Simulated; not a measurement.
CoO:

```
Co O
1.0
     3.19765    0.00000    0.00000
    -1.59882    2.76924    0.00000
     0.00000    0.00000    5.22871
Co O
2 2
Cartesian
  0.0000 1.8462 2.6319
  0.0000 0.0000 0.0182
  0.0000 1.8462 4.5571
  0.0000 0.0000 1.9430
```

Measurements of this composition are mostly on another form, of space group No. 225.

Base run:

```yaml
Program: an electronic-structure code
Functional: PBEsol
Potentials_or_basis: all-electron LAPW, scalar-relativistic
Cutoff: 414 eV (chosen from the basis error)
Basis_error_allowed: 0.002 eV/atom
k_mesh: 10 × 10 × 5
Occupations: fermi-dirac, width 0.05 eV
Spin: collinear spin, ferromagnetic start
Starting_moments: "[2.0, 2.0, 0.0, 0.0] μB"
```

Its results: pressure -9.6 GPa; net moment 0.00 μB per cell; site moments Co +2.22, -2.22; O -0.16, +0.16 μB.

The run is repeated on the same cell with these changes: functional from PBEsol to r2SCAN. What comes out?

Pressure 0.7 GPa; net moment 0.00 μB per cell; site moments Co +2.48, -2.48; O -0.13, +0.13 μB.

Caveats: the starting moments weren't kept.

Wall-clock times with 4 atoms in the input: PBEsol band structure, 26 s; r2SCAN band structure, 30 s. They ran on 4 threads of AMD EPYC 9R45 (Zen 5). Each time covers all that its run computed. The hosts were shared, so the times are rough. The program was a development build.
